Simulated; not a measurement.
## Bi$_{2}$PbSe$_{4}$ (R-3m), frozen normal mode

The calculation used an electronic-structure code, DFT PBE, scalar-relativistic, plane waves, PAW. Settings: plane waves to 420 eV, k-mesh 6×6×6 (Γ-centred), Gaussian smearing 0.05 eV. Spin–orbit coupling is left out, which matters for the heavy elements here. No spin polarisation. Energies are free energies at this smearing, counted from the undisturbed cell; pressure is positive in compression.

The starting cell (relaxed at this level; it needn't be the usual structure):

```xyz
7
Lattice="2.1202 1.2241 14.1128 -2.1202 1.2241 14.1128 0.0000 -2.4482 14.1128" Properties=species:S:1:pos:R:3 pbc="T T T"
Bi    0.0000    0.0000   24.4241
Bi    0.0000    0.0000   17.9143
Pb    0.0000    0.0000    0.0000
Se    0.0000    0.0000   37.0134
Se    0.0000    0.0000   30.0913
Se    0.0000    0.0000   12.2471
Se    0.0000    0.0000    5.3250
```

The cell holds layers and no dispersion correction was added, so their binding is poorly described.

A zone-centre mode of this cell is frozen in: each atom moves by x times its row below, so x is the largest displacement.
```
atom ux uy uz
 Bi1  -0.445  0.000  0.000
 Bi2  -0.445  0.000  0.000
 Pb3   1.000  0.000  0.000
 Se4  -0.325  0.000  0.000
 Se5   0.192  0.000  0.000
 Se6   0.192  0.000  0.000
 Se7  -0.325  0.000  0.000
```

| x (Å) | ΔE (meV/cell) | force along the mode (eV/Å) | pressure (GPa) | gap on the mesh (eV) |
| --- | --- | --- | --- | --- |
| -0.1200 | 17.2 | ? | 0.1 | 0.83 |
| -0.0600 | 4.3 | 0.14 | 0.0 | 0.83 |
| 0.0000 | 0.0 | 0.00 | 0.0 | 0.83 |
| 0.0900 | 9.6 | -0.21 | 0.0 | 0.83 |

Q: Give the withheld values.

A: force along the mode (eV/Å) at x (Å) = -0.1200: 0.29.

Cost: 4 runs of about 5.1 core-minutes in all, on Arm Neoverse V1 (shared hosts).